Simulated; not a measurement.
TiRh under changes of volume

One of the cells (14.955 Å³/atom); the others are scaled copies at fixed shape and fractional positions:

```
Rh Ti
1.0
     2.98800    0.00000    0.00000
     0.00000    2.98800    0.00000
     0.00000    0.00000    3.35000
Rh Ti
1 1
Direct
  0.00000 0.00000 0.00000
  0.50000 0.50000 0.50000
```

| Item | Value |
| --- | --- |
| Program | unnamed code |
| Functional | PBEsol |
| Potentials or basis | JTH PAW |
| Cutoff | 2100 eV (not typed: the program's choice for these potentials) |
| k mesh | 9 × 9 × 8 |
| Occupations | fermi-dirac, width 0.05 eV |
| Spin | no spin polarisation |

```tsv
volume (Å³/atom)	energy over the lowest point (meV/atom)	pressure (GPa)
14.057	7.15	6.3
14.356	0.00	1.5
14.656	1.27	-2.7
14.955	10.07	-6.5
15.254	?	?
15.553	47.15	-13.0
15.852	74.08	-15.7
```

**Question.** What does the run at 15.254 Å³/atom give?

**Answer.** Energy over the lowest point 25.60 meV/atom; pressure -9.9 GPa.

Worked out: A Birch-Murnaghan fit of order 3 (a polynomial in V^(-2/3)) to the other rows has its minimum at 14.46 Å³/atom with B0 = V·E''(V) = 210 GPa and B' = 4.4 at fixed shape and positions, which overstates the stiffness. It gives 25.60 meV/atom at 15.254 Å³/atom, against the run's 25.60, and -dE/dV = -10.0 GPa, against -9.9.

Energies are extrapolated to zero smearing.

Cost: 7 timed runs behind this (PBEsol single point; inputs of 2 atoms) took 7.6 to 14 s of wall time each (median 9.3 s), on 2 threads of AMD EPYC 7R13 (Zen 3). Launch command: `dft run input.yaml --threads 2 --pin off --max-ram 5632MiB --backend cpu --events-out ev --progress --plain --runs-dir out`. The hosts were shared, so the times are rough. The program was a development build.
